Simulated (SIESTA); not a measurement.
Runs of SIESTA 5.4.2 on VClO. It takes space group Pmmn (No. 59, orthorhombic). The conventional cell has a = 3.300 Å, b = 3.780 Å, c = 7.910 Å, α = 90.00°, β = 90.00°, γ = 90.00°. Around V (site symmetry mm2) lie 4 O at 1.97 to 2.08 Å. Cl (site symmetry mm2) is surrounded by 2 V at 2.36 Å. O (site symmetry mm2) is surrounded by 4 V at 1.97 to 2.08 Å. 

```tsv
task	level	potentials or basis	k mesh	gap on the mesh (eV)	pressure (GPa)	moment (μB)	V0 of scaled cells (Å³/atom)	B0 (GPa)	largest force (eV/Å)
single point	PBEsol	PseudoDojo 0.4 standard (PBEsol files), DZP (energy shift 0.003 Ry; two zetas on semicore shells)	8 × 7 × 4	none	(b)	4.00	-	-	0.19
equation of state	PBEsol	PseudoDojo 0.4 standard (PBEsol files), DZP (energy shift 0.003 Ry; two zetas on semicore shells)	8 × 7 × 4	-	-	-	16.26	119	-
band structure	BLYP	PseudoDojo 0.4 standard (PBE files), DZP (energy shift 0.003 Ry; two zetas on semicore shells)	8 × 7 × 4	none	(a)	4.00	-	-	0.50
equation of state	PBEsol	PseudoDojo 0.4 standard (PBEsol files), DZP (energy shift 0.003 Ry; two zetas on semicore shells)	6 × 5 × 3	-	-	-	16.26	119	-
equation of state	LDA	PseudoDojo 0.4 standard (LDA files), DZP (energy shift 0.003 Ry; two zetas on semicore shells)	6 × 5 × 3	-	-	-	15.74	130	-
```

Alike in all rows: spin collinear, ferromagnetic start; cell as given; smearing fermi-dirac 0.05 eV; grid cutoff 800 Ry; energy shift 0.003 Ry.

Task: Fill in the values left out.

Result: (a) 7.5; (b) -1.3.

Caveats: the basis of atomic orbitals isn't converged, which shifts pressures, moduli and gaps; the cell was scaled at fixed shape and fractional positions, which overstates the stiffness of a crystal with free parameters, most of all of layers and chains (some runs); semilocal functionals often make such compounds metallic where correlation or magnetic order opens a gap, which also shifts bond lengths (some runs); the potentials were made for another functional, which shifts forces and pressure (some runs).

A k mesh can miss the band edges.

A gap of «none» marks a metal or a gap under the smearing width.

Not every run made on this cell is shown here.

Wall-clock times with 6 atoms in the input: BLYP band structure, 6.4 min; PBEsol single point, 10 min; LDA equation of state, 12 min; PBEsol equation of state (2 runs), 18 to 53 min each. They ran on one thread of various AMD EPYC, Arm Neoverse and Intel Xeon processors. This isn't a like-for-like benchmark. The hosts were shared with other jobs.
